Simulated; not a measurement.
## CuF2 under changes of volume

One of the cells (16.882 Å³/atom); the others are scaled copies at fixed shape and fractional positions:

```
Cu F
1.0
     3.74701    0.00000    0.00000
     0.00000    3.74701    0.00000
     0.00000    0.00000    3.60731
Cu F
1 2
Direct
  0.00000 0.00000 0.00000
  0.00000 0.50000 0.00000
  0.50000 0.00000 0.00000
```

The cell comes from a database or a generator and needn't be the stable form of this composition.

| Quantity | Value |
| --- | --- |
| Program | unnamed code |
| Functional | LDA |
| Potentials or basis | all-electron LAPW, scalar-relativistic |
| Cutoff | 455 eV (chosen from the basis error) |
| Basis error allowed | 0.002 eV/atom |
| k mesh | 7 × 7 × 7 |
| Occupations | fermi-dirac, width 0.05 eV |
| Spin | no spin polarisation |

```csv
volume (Å³/atom),energy over the lowest point (meV/atom),pressure (GPa)
15.869,0.00,-2.5
16.207,7.10,-4.1
16.545,17.32,-5.5
16.882,30.29,-6.7
17.220,45.68,-7.8
17.558,63.21,-8.7
17.895,?,?
```

Task: What does the run at 17.895 Å³/atom give?

Result: Energy over the lowest point 82.60 meV/atom; pressure -9.6 GPa.

Worked out: A Birch-Murnaghan fit of order 3 (a polynomial in V^(-2/3)) to the other rows has its minimum at 15.40 Å³/atom, just outside them, with B0 = V·E''(V) = 92 GPa and B' = 4.9 at fixed shape and positions, which overstates the stiffness. It gives 82.53 meV/atom at 17.895 Å³/atom, against the run's 82.60, and -dE/dV = -9.6 GPa, against -9.6.

Energies are extrapolated to zero smearing.

Caveats: an odd number of electrons without spin polarisation forces a metal; a magnetic or distorted state may lie lower; the run has no spin polarisation.

Cost: 7 timed runs behind this (LDA single point; inputs of 3 atoms) needed 12 s of wall time each, on 2 threads of Arm Neoverse V1. Launch command: `dft run input.yaml --threads 2 --pin off --max-ram 8192MiB --backend cpu --events-out ev --progress --plain --runs-dir out`. The hosts were shared, so the times are rough. The program was a development build.
